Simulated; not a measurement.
**How the functional moves the response of NaH (Fm-3m) (LDA, PBEsol and r²SCAN)**

```
Na H
1.0
     0.00000    2.34554    2.34554
     2.34554    0.00000    2.34554
     2.34554    2.34554    0.00000
Na H
1 1
Direct
  0.00000 0.00000 0.00000
  0.50000 0.50000 0.50000
```

This cell (12.90 Å³ an atom) was relaxed by PAW under LDA, and each functional gets its own cell relaxed so. Quantity: elastic moduli (Hill averages, relaxed ions; θ_D from sound speeds over directions). The structure is a database entry and needn't be the stable phase.

Runs: (1) LDA, all-electron LAPW, scalar-relativistic; k mesh 8×8×8, strains of ±0.008, fixed occupations, basis error target 1 meV/atom. (2) PBEsol, all-electron LAPW, scalar-relativistic; k mesh 8×8×8, strains of ±0.005, fixed occupations, basis error target 1 meV/atom. (3) r²SCAN, all-electron LAPW, scalar-relativistic; k mesh 8×8×8, strains of ±0.008, fixed occupations, basis error target 1 meV/atom.

Under LDA: B = 27.3 GPa, G = 22.9 GPa, C11 = 55.2 GPa, C44 = 24.4 GPa, ν = 0.172, θ_D = 538 K.

Task: Which way does PBEsol move the volume, and by how much?

Result: a = 4.791 Å, 13.75 Å³ an atom: 6.6 % larger.

Task: What does PBEsol give for these quantities?

Result: 

| quantity | LDA | PBEsol | change |
| --- | --- | --- | --- |
| B | 27.3 GPa | 24.0 GPa | -12 % |
| G | 22.9 GPa | 20.4 GPa | -11 % |
| C11 | 55.2 GPa | 47.5 GPa | -14 % |
| C44 | 24.4 GPa | 22.5 GPa | -8 % |
| ν | 0.172 | 0.168 | -2 % |
| θ_D | 538 K | 513 K | -5 % |

Task: Which way does r²SCAN move the volume, and by how much?

Result: a = 4.794 Å, 13.78 Å³ an atom: 6.8 % larger.

Task: What does r²SCAN give for these quantities?

Result: 

```
quantity       LDA    r²SCAN     change
       B  27.3 GPa  24.4 GPa      -11 %
       G  22.9 GPa  21.8 GPa       -5 %
     C11  55.2 GPa  49.1 GPa      -11 %
     C44  24.4 GPa  24.2 GPa  under 1 %
       ν     0.172     0.156       -9 %
     θ_D     538 K     528 K       -2 %
```

Wall times with 2 atoms in the input: r2SCAN elastic-constant run, 15 s on one thread of Intel Xeon 6975P-C (Granite Rapids); PBEsol elastic-constant run, 24 s on one thread of Arm Neoverse V1; LDA elastic-constant run, 39 s on 2 threads of AMD EPYC 7571. Launch command of the longest: `dft run input.yaml --threads 2 --pin off --max-ram 6144MiB --backend cpu --events-out ev --progress --plain --runs-dir out`. The times give a sense of scale, and aren't a controlled comparison. The hosts were shared, and the program was a development build.
